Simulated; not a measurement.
**ZnO (P6_3mc), random displacements**

Method: DFT r2SCAN, scalar-relativistic, plane waves, PAW. The runs took a 500 eV cutoff, a Γ-centred 12×12×6 mesh and Gaussian smearing (0.05 eV). No spin polarisation. Energies are free energies at this smearing, counted from the undisturbed cell; pressure is positive in compression.

The undisturbed cell (as given, not relaxed at this level):

```xyz
4
Lattice="3.2494 0.0000 0.0000 -1.6247 2.8141 0.0000 0.0000 0.0000 5.2038" Properties=species:S:1:pos:R:3 pbc="T T T"
Zn    0.0000    1.8760    0.0000
Zn    1.6247    0.9380    2.6019
O     0.0000    1.8760    1.9884
O     1.6247    0.9380    4.5903
```

The atoms are displaced (Å, in the unstrained cell):

```
atom ux uy uz
 Zn1   0.314   0.380   0.062
 Zn2   0.010  -0.280  -0.020
  O3   0.226  -0.130  -0.058
  O4  -0.551   0.030   0.016
```

The cell is not strained.

What are the energy change, the stress and the forces?

ΔE = 400.1 meV/atom; stress (xx, yy, zz, yz, xz, xy; compression positive) (4.29, 24.45, 9.42, 11.71, -2.97, -17.23) GPa; gap on the mesh 0.98 eV.
| atom | Fx (eV/Å) | Fy | Fz |
| --- | --- | --- | --- |
| Zn1 | -2.81 | 4.40 | 1.55 |
| Zn2 | 0.30 | 1.05 | 1.11 |
| O3 | -1.01 | -0.30 | 0.57 |
| O4 | 3.53 | -5.16 | -3.23 |

Cost: 1 run of about 0.81 core-minutes, on Intel Xeon 6975P-C (Granite Rapids) (shared hosts).